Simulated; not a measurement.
This is a band-structure calculation with the program on a 5-atom cell of SrHfO3 (Pm-3m) from a materials database; the level of theory is PBE. The cell was relaxed beforehand with r2SCAN.

```yaml
crystal:
  lattice:
    - [4.1180609414, 0.0, 0.0]
    - [0.0, 4.1180609414, 0.0]
    - [0.0, 0.0, 4.1180609414]
  atoms:
    - { symbol: Sr, position: [0.5, 0.5, 0.5] }
    - { symbol: Hf, position: [0.0, 0.0, 0.0] }
    - { symbol: O, position: [0.0, 0.5, 0.0] }
    - { symbol: O, position: [0.0, 0.0, 0.5] }
    - { symbol: O, position: [0.5, 0.0, 0.0] }
kpoints:
  mp_grid: { grid: [6, 6, 6] }
  band_path:
    path:
      - [[0.0, 0.0, 0.0], [-4.406581553483e-51, 0.5, 2.012085256914e-68], [0.5, 0.5, 1.558929450674e-34], [0.0, 0.0, 0.0], [0.5, 0.5, 0.5], [-4.406581553483e-51, 0.5, 2.012085256914e-68]]
      - [[0.5, 0.5, 0.5], [0.5, 0.5, 1.558929450674e-34]]
    npoints: 10
hamiltonian:
  xc: pbe
scf:
  occupations: { method: fermi_dirac, width: 0.02 }
  n_extra_bands: 5
output:
  forces: true
  stress: true
  eigenvalues: true
```

The output follows, shortened, with numbered blanks.
```
Pseudopotential: Sr, paw, valence charge 10, recommended cutoff 420 eV (normal)
Pseudopotential: Hf, paw, valence charge 26, recommended cutoff 420 eV (normal)
Pseudopotential: O, paw, valence charge 6, recommended cutoff 420 eV (normal)
Functional definition: PBE
Crystal: 5 atoms, lattice volume = 69.836 Å³
Basis set: ecut = 420 eV, 1357 PW (Γ)
Bands: 32, of which v1, the nominal top of the filled ones, is band 27 counted from 1 (26 counted from 0)
Symmetry: 48 space group operations
Space group: Pm-3m (ITA 221)
k-points: 20 of 216
NSCF: frozen V_eff on 62 k-points
SCF converged after 7 iterations
Free energy (F): -20976.924079 eV
[1]
--- Stress (GPa, compression-positive) ---
        3.921777       0.000000       0.000000
        0.000000       3.921777       0.000000
        0.000000       0.000000       3.921777
  P = ⅓ Tr σ = 3.9218 GPa (39.218 kbar)
--- Band table (eV; the first three rows and the last of 20) ---
[2]
```

The rows of the band table are 0: (0, 0, 0) = Γ, 1: (0, 0, 1/6), 2: (0, 0, 1/3), 19: (-1/2, -1/2, -1/2) = R.

**Question.** What stood in the gaps? They hold the Fermi energy and the band table.

**Answer.**
```
[1]
Fermi energy:    12.864523 eV
[2]
  k-point 0: bands = […, 9.9906, 9.9906, 9.9906, 10.7556, 10.7556, 10.7556, 14.7673, 14.7673, 14.7673, 15.6115, …]
  k-point 1: bands = […, 9.7267, 9.7267, 9.8100, 9.9609, 10.6735, 10.6735, 14.8843, 15.4056, 15.4056, 16.1720, …]
  k-point 2: bands = […, 9.0515, 9.2414, 9.2414, 9.4910, 10.5833, 10.5833, 15.1617, 16.7317, 16.7317, 17.0230, …]
  k-point 19: bands = […, 7.4916, 7.4916, 7.4916, 10.9480, 10.9480, 10.9480, 17.1782, 17.1782, 17.1782, 19.1862, …]
```
Only the leading digits can be foreseen; the rest is this run's record.

PBE gives an indirect gap of 3.82 eV, from R to Γ; the least direct gap is 4.01 eV at Γ. The mean pressure is +3.92 GPa (compression positive), so PBE would enlarge the cell's volume.

Run as `dft run input.yaml --threads 2 --pin off --max-ram 29491MiB --backend cpu --events-out ev --progress --plain --runs-dir out`. It took 2.3 s on 2 threads of AMD EPYC 7R13 Processor (Zen 3) (shared host), load about 0.8 per core; peak host memory 0.51 GiB.

No spin polarisation and no zero-point or thermal motion.

Spin-orbit coupling is left out, which matters wherever the heavy atoms make up the band edges.
